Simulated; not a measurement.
Crystal: SiO2.

```
CELL_PARAMETERS angstrom
8.27706 0.00000 0.00000
0.00000 4.40434 2.48102
0.00000 -4.40434 2.48102
ATOMIC_POSITIONS crystal
Si 0.06267 0.65976 0.33133
Si 0.56267 0.33133 0.65976
Si 0.43733 0.65976 0.33133
Si 0.93733 0.33133 0.65976
O 0.95668 0.96807 0.53467
O 0.50000 0.39658 0.39658
O 0.04332 0.53467 0.96807
O 0.75000 0.42639 0.73877
O 0.45668 0.53467 0.96807
O 0.25000 0.73877 0.42639
O 0.54332 0.96807 0.53467
O 0.00000 0.39658 0.39658
```

The cell comes from a database or a generator and needn't be the stable form of this composition.

```yaml
Program: an electronic-structure code
Task: relaxation of cell and atoms
Functional: PBE
Potentials_or_basis: built-in PAW
Cutoff: "420 eV (not typed: the program's choice for these potentials)"
k_mesh: 4 × 6 × 6
Occupations: fermi-dirac, width 0.05 eV
Spin: no spin polarisation
```

At the start: volume 15.07 Å³/atom.

How do energy, volume and symmetry change on relaxing?

It ends after 10 steps and the volume is 15.71 Å³/atom (+4.2 %); space group Ama2 (No. 40, to 0.05 Å).

Step by step:
| step | energy change (eV) | largest force (eV/Å) | volume (Å³) |
| --- | --- | --- | --- |
| 1 | 0.0000 | 0.2725 | 180.89 |
| 2 | -0.0410 | 0.1344 | 183.46 |
| 3 | -0.0506 | 0.0240 | 186.29 |
| 4 | -0.0486 | 0.0138 | 187.08 |
| 5 | -0.0489 | 0.0007 | 187.01 |
| 6 | -0.0724 | 0.0007 | 187.01 |
| 7 | -0.0698 | 0.0015 | 188.13 |
| 8 | -0.0734 | 0.0015 | 188.13 |
| 9 | -0.0722 | 0.0036 | 188.54 |
| 10 | -0.0735 | 0.0036 | 188.54 |

Final structure:
```cif
data_structure
_symmetry_space_group_name_H-M 'P 1'
_symmetry_Int_Tables_number 1
_cell_length_a 8.3924
_cell_length_b 5.1137
_cell_length_c 5.1137
_cell_angle_alpha 120.783
_cell_angle_beta 90.000
_cell_angle_gamma 90.000
_cell_volume 188.54
loop_
_atom_site_label
_atom_site_type_symbol
_atom_site_fract_x
_atom_site_fract_y
_atom_site_fract_z
_atom_site_occupancy
Si1 Si 0.06263 0.66036 0.33059 1
Si2 Si 0.56263 0.33059 0.66036 1
Si3 Si 0.43737 0.66036 0.33059 1
Si4 Si 0.93737 0.33059 0.66036 1
O1 O 0.96047 0.96994 0.53456 1
O2 O 0.50000 0.40241 0.40241 1
O3 O 0.03953 0.53456 0.96994 1
O4 O 0.75000 0.41660 0.73370 1
O5 O 0.46047 0.53456 0.96994 1
O6 O 0.25000 0.73370 0.41660 1
O7 O 0.53953 0.96994 0.53456 1
O8 O 0.00000 0.40241 0.40241 1
```

Caveat: the plane-wave basis is chosen anew once the cell has moved, so the energies of steps on either side of that aren't comparable; the pressure holds a Pulay correction of +0.5 GPa for the finite cutoff.

The PBE cell relaxation behind this (12 atoms in its input) needed 2.3 min of wall time on 4 threads of Arm Neoverse N1, with a peak memory of 0.63 GiB. Command: `dft run input.yaml --threads 4 --pin off --max-ram 11264MiB --backend cpu --events-out ev --progress --plain --runs-dir out`. The host was shared with other jobs. The program was a development build.
